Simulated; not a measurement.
TaN: pressure as volume scale varies

All results are calculated. Periodic Kohn-Sham DFT of a crystal at fixed atoms, scaled to volume_scale times the given cell; pressure positive in compression, energy less spherical unpolarised free atoms, largest_vzz the field gradient of largest size among the nuclei.

The cell before it is scaled or strained (space group P6_3mc, No. 186):
```
TaN
1.0
      3.0500     0.0000     0.0000
     -1.5250     2.6414     0.0000
      0.0000     0.0000     4.9400
Ta N
2 2
Direct
  0.33333 0.66667 0.00000
  0.66667 0.33333 0.50000
  0.33333 0.66667 0.38500
  0.66667 0.33333 0.88500
```

Settings of every row: method all-electron PAW; functional PBE; relativity scalar; k mesh 9x9x5; filling fermi-dirac; smearing width 0.01 eV; nucleus gaussian.

Atom start moment: 0 on all atoms.

Limits: all rows lie far from zero pressure; cell far from its zero-pressure volume; field gradient without spin-orbit coupling on heavy atoms; no gap: field gradients move with the k mesh; no spin-orbit coupling on heavy atoms.

| row | volume scale | V (Å³/atom) | pressure (GPa) | largest V_zz (1e21 V/m^2) |
| --- | --- | --- | --- | --- |
| 1 | 0.94 | 9.353 | ? | ? |
| 2 | 0.96 | 9.552 | 166.082 | 12.287 |
| 3 | 0.98 | 9.751 | 149.887 | 12.108 |
| 4 | 0.99 | 9.85 | 142.285 | 12.031 |
| 5 | 1 | 9.949 | 134.993 | 11.954 |
| 6 | 1.01 | 10.049 | 127.999 | 11.878 |
| 7 | 1.02 | 10.148 | 121.29 | 11.806 |
| 8 | 1.04 | 10.347 | 108.675 | 11.634 |
| 9 | 1.06 | 10.546 | 97.072 | 11.393 |

Question: what pressure should row 1 give?

Worked fit of pressure. Take u = (V_r/V)^(2/3) − 1 with V_r = 9.999 Å³ an atom, which is twice the finite (Eulerian) strain; such expansions in the strain, on which the Birch-Murnaghan equation of state is built, carry the rest volume and the bulk modulus. The shown rows have u = 0.03096, 0.01688, 0.01006, 0.00335, -0.00332, -0.00981, -0.02255, -0.03488. Least squares give pressure = 131.4625 + 1056.105 × u + 2012.18 × u² GPa; a straight line predicts inner rows, each left out in turn, worse (root mean square 0.66 against 0.024 GPa). The rows lie off it by -0.006, 0.024, -0.006, -0.030, 0.021, -0.006, 0.004, -0.002 (root mean square 0.016 GPa). The withheld row has u = 0.04553, so the fit gives 131.4625 + 1056.105 × (0.04553) + 2012.18 × (0.04553)² = 183.718 GPa.

The calculation gave 183.706 GPa. The fit lies 0.012 GPa (0.014 % of the column's range) above it; its largest miss of a shown row is 0.030 GPa. This row lies beyond the range of the fit.

The other values of row 1: largest V_zz 12.499 1e21 V/m^2.

Time and hardware: 9 timed runs behind this (inputs of 4 atoms) needed 21 s to 1.9 min of wall time each (median 36 s), on one thread of Arm Neoverse V1 or Intel Xeon 6975P-C (Granite Rapids). Launch command: `dft run input.yaml --threads 1 --pin off --max-ram 4096MiB --backend cpu --events-out ev --progress --plain --runs-dir out`. The hosts were shared, so the times are rough. The program was a development build.
